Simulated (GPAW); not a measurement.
Runs of GPAW 26.7.0 on CdO2. Symmetry: P-3m1, No. 164, trigonal system. Conventional cell: a = 3.476 Å, b = 3.476 Å, c = 4.148 Å, α = 90.00°, β = 90.00°, γ = 120.00°. Cd (site symmetry -3m) has 6 O at 2.25 Å as nearest neighbours. O (site symmetry 3m) has 3 Cd at 2.25 Å as nearest neighbours. The cell comes from a database or a generator and needn't be the stable form of this composition.

| task | level | potentials or basis | cell | k mesh | band path | band points | optimizer | fmax | max steps | gap on the mesh (eV) | pressure (GPa) | relaxed volume (Å³/atom) | largest force (eV/Å) |
| --- | --- | --- | --- | --- | --- | --- | --- | --- | --- | --- | --- | --- | --- |
| band structure | PBEsol | PAW data sets generated in the run's folder for this functional, pw | as given | 7 × 7 × 5 | GMKGALHA,LM,KH | 80 | - | - | - | - | -11.2 | - | 0.35 |
| relaxation of cell and atoms | PBEsol | PAW data sets generated in the run's folder for this functional, pw | relaxed | 7 × 7 × 5 | - | - | BFGS | 0.02 eV/Å | 60 | none | 0.1 | 11.60 | 0.01 |
| single point | PBEsol | PAW data sets generated in the run's folder for this functional, pw | as given | 9 × 9 × 7 | - | - | - | - | - | none | -11.2 | - | 0.36 |
| relaxation of cell and atoms | PBEsol+D3 | PAW data sets generated in the run's folder for this functional, pw | relaxed | 7 × 7 × 5 | - | - | BFGS | 0.02 eV/Å | 60 | none | -0.1 | (a) | 0.01 |
| relaxation of cell and atoms | PBEsol+D4 | PAW data sets generated in the run's folder for this functional, pw | relaxed | 7 × 7 × 5 | - | - | BFGS | 0.02 eV/Å | 60 | none | 0.0 | 11.40 | - |
| relaxation of cell and atoms | PBEsol+D3(BJ) | PAW data sets generated in the run's folder for this functional, pw | relaxed | 7 × 7 × 5 | - | - | BFGS | 0.02 eV/Å | 60 | none | 0.0 | 11.34 | - |
| band structure | LDA | the program's PAW data sets (release 1.2.1) made for this functional, pw | as given | 7 × 7 × 5 | GMKGALHA,LM,KH | 80 | - | - | - | - | (c) | - | 0.53 |
| relaxation of cell and atoms | PBEsol+D3(BJ)+ATM | PAW data sets generated in the run's folder for this functional, pw | relaxed | 7 × 7 × 5 | - | - | BFGS | 0.02 eV/Å | 60 | none | 0.0 | (b) | - |

Alike in all rows: no spin polarisation; cutoff (eV) 800; smearing fermi-dirac 0.05 eV.

Question: Estimate the missing entries.

Answer: (a) 11.43; (b) 11.39; (c) -15.5.

Caveats: the real-space grid changes only in steps as the cell moves (some runs); the volume moved by over 15 % at a fixed basis, so the end points are rough (some runs); pairwise dispersion overbinds metals, which lowers pressure and volume (some runs).

A k mesh can miss the band edges, and the runs leave out spin-orbit coupling on Cd.

A gap of «none» marks a metal or a gap under the smearing width.

Not every run made on this cell is shown here.

Time and hardware: 8 timed runs behind this (inputs of 3 atoms) needed 42 s to 11 min of wall time each (median 5.8 min), on one thread of various AMD EPYC and Arm Neoverse processors. Of these: PBEsol single point, 42 s; LDA band structure, 64 s; PBEsol band structure, 67 s; PBEsol+D3(BJ) cell relaxation, 6.2 min; PBEsol+D3 cell relaxation, 6.3 min; PBEsol+D4 cell relaxation, 11 min. Each time covers all that its run computed. The hosts were shared with other jobs, which can slow a run.
